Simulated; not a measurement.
# SiO2: band structure with LDA

SiO2:

```
Si O
1.0
     5.06907    0.00000    0.00000
    -2.53454    4.38995    0.00000
     0.00000    0.00000    8.55849
Si O
4 8
Direct
  0.33333 0.66667 0.43713
  0.33333 0.66667 0.06287
  0.66667 0.33333 0.56287
  0.66667 0.33333 0.93713
  0.42126 0.00000 0.00000
  0.33333 0.66667 0.25000
  0.66667 0.33333 0.75000
  0.00000 0.57874 0.50000
  0.57874 0.57874 0.00000
  0.57874 0.00000 0.50000
  0.42126 0.42126 0.50000
  0.00000 0.42126 0.00000
```

The cell comes from a database or a generator and needn't be the stable form of this composition.

* Program: an electronic-structure code
* Task: band structure
* Functional: LDA
* Potentials or basis: built-in PAW
* Cutoff: 420 eV (not typed: the program's choice for these potentials)
* k mesh: 6 × 6 × 3
* Occupations: fermi-dirac, width 0.05 eV
* Spin: no spin polarisation
* Path: [["G", "M", "K", "G", "A", "L", "H", "A"], ["L", "M"], ["K", "H"]]
* Points for each segment of the path: 10

```json
{"Pressure": "-1.4 GPa", "Largest force": "0.058 eV/Å", "Band gap on the k mesh": "5.41 eV, indirect (least direct gap 5.43 eV)", "Band gap along the path": "5.37 eV, indirect (least direct gap 5.41 eV)"}
```

Forces in eV/Å, atoms in the order of the input:
```
Si   0.000  0.000  0.024
Si   0.000  0.000 -0.024
Si   0.000  0.000 -0.024
Si   0.000  0.000  0.024
O    0.058  0.000  0.000
O    0.000  0.000  0.000
O    0.000  0.000  0.000
O    0.029 -0.050  0.000
O   -0.029 -0.050  0.000
O   -0.058  0.000  0.000
O    0.029  0.050  0.000
O   -0.029  0.050  0.000
```

Stress tensor (GPa, compression positive):
```
-1.47  0.00  0.00
 0.00 -1.47  0.00
 0.00  0.00 -1.38
```

Levels at the corners of the path, in eV from the valence-band top:
```csv
point,band 30,band 31,band 32,band 33,band 34,band 35
Γ,-0.67,-0.06,-0.06,5.37,7.64,8.03
M,-0.78,-0.66,-0.04,7.62,8.01,8.57
K,-0.82,-0.82,-0.17,8.39,8.39,8.49
Γ,-0.67,-0.06,-0.06,5.37,7.64,8.03
A,-0.65,-0.22,-0.22,6.15,6.15,8.99
L,-0.77,-0.37,-0.37,8.02,8.02,8.28
H,-0.73,-0.58,-0.58,8.41,8.41,8.60
A,-0.65,-0.22,-0.22,6.15,6.15,8.99
L,-0.77,-0.37,-0.37,8.02,8.02,8.28
M,-0.78,-0.66,-0.04,7.62,8.01,8.57
K,-0.82,-0.82,-0.17,8.39,8.39,8.49
H,-0.73,-0.58,-0.58,8.41,8.41,8.60
```

Run time: 41 s on 4 threads of Intel(R) Xeon(R) Processor @ 2.50GHz (Skylake/Cascade Lake), with other jobs on the host, peak memory 0.9 GiB.

Caveat: the pressure holds a Pulay correction of +0.7 GPa for the finite cutoff; the PAW data sets come from PBE, with cores solved anew for the run's functional, which leaves a small shift of forces and pressure. As with any semilocal functional, this LDA gap is likely too small.
